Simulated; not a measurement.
Run this with the Python package of the program (0.2.0) and show what comes out.

Script `drho_sral4.py`:
```python
import dft as az
import numpy as np

VECTORS = np.array([
    [-2.2212, 2.2212, 5.5418],
    [2.2212, -2.2212, 5.5418],
    [2.2212, 2.2212, -5.5418],
])
SITES = [
    ("Sr", (0.0, 0.0, 0.0)),
    ("Al", (0.75, 0.25, 0.5)),
    ("Al", (0.25, 0.75, 0.5)),
    ("Al", (0.395718, 0.395718, 0.0)),
    ("Al", (0.604282, 0.604282, 0.0)),
]


def make_crystal(cell):
    crystal = az.Crystal(lattice=az.Lattice.of(cell))
    for symbol, position in SITES:
        crystal = crystal.atom(symbol, position)
    return crystal

def solve(crystal):
    return (
        crystal.calculation()
        .functional("pbesol")
        .occupations(az.OccupationsMethod.FERMI_DIRAC, width=100 * az.meV)
        .basis(460, grid_basis="typed")
        .kpoints(7, 7, 7)
        .density()
        .run(threads=1)
    )


whole = solve(make_crystal(VECTORS))
difference = whole.density().channels[0].density_e_per_ang3.copy()
binding = whole.report["free_energy_ev"]
for element in ["Sr", "Al"]:
    part = az.Crystal(lattice=az.Lattice.of(VECTORS))
    for symbol, position in SITES:
        if symbol == element:
            part = part.atom(symbol, position)
    alone = solve(part)
    difference -= alone.density().channels[0].density_e_per_ang3
    binding -= alone.report["free_energy_ev"]
    print(f"{element} sublattice: {alone.report['n_electrons']:g} electrons, {alone.report['n_iterations']} iterations")

voxel = abs(np.linalg.det(VECTORS)) / difference.size
print(f"energy of the crystal less its unpolarised sublattices: {binding / len(SITES):.4f} eV/atom")
print(f"net charge of the difference {difference.sum() * voxel:.5f} e, charge rearranged {0.5 * np.abs(difference).sum() * voxel:.3f} e")
print(f"extremes {difference.min():.4f} and {difference.max():.4f} e/A^3")
for (symbol, position) in SITES:
    index = tuple(int(round(p * n)) % n for p, n in zip(position, difference.shape))
    print(f"  change of the pseudo-density at the grid point nearest {symbol}: {difference[index]:+.4f} e/A^3")
profile = difference.mean(axis=(0, 1))
print("planar mean along the third vector:", np.round(profile[:: max(len(profile) // 12, 1)], 4))
```

```console
$ python drho_sral4.py
Sr sublattice: 10 electrons, 7 iterations
Al sublattice: 12 electrons, 7 iterations
energy of the crystal less its unpolarised sublattices: -0.7990 eV/atom
net charge of the difference -0.00000 e, charge rearranged 0.422 e
extremes -0.0571 and 0.0163 e/A^3
  change of the pseudo-density at the grid point nearest Sr: -0.0459 e/A^3
  change of the pseudo-density at the grid point nearest Al: -0.0102 e/A^3
  change of the pseudo-density at the grid point nearest Al: -0.0102 e/A^3
  change of the pseudo-density at the grid point nearest Al: -0.0178 e/A^3
  change of the pseudo-density at the grid point nearest Al: -0.0178 e/A^3
planar mean along the third vector: [-0.0024 -0.002  -0.0009  0.0003  0.0009  0.001   0.0009  0.0009  0.0009
  0.0009  0.001   0.0009  0.0003 -0.0009 -0.002 ]
```

For a metal this k-point mesh is coarse: on a finer one energies can move by several to tens of meV an atom and pressures by half a GPa or more, differences at one mesh by less. Of the deposited cell: the entry's cell lengths or inner coordinates differ somewhat from later room-temperature determinations. The fields are valence quantities on the plane-wave grid; their values near the nuclei depend on the potentials. The structure is a deposited one; some such entries were measured under pressure or heat, so a shift against it needn't be the functional's error alone. Charge moved counts every rearrangement, bonding and polarisation too, and is no transfer between atoms; the bare sublattices are artificial references. Values near the nuclei depend on the potentials. It ran for 9.3 s on 1 thread of Arm Neoverse V1 (shared host), peak memory 0.44 GiB.
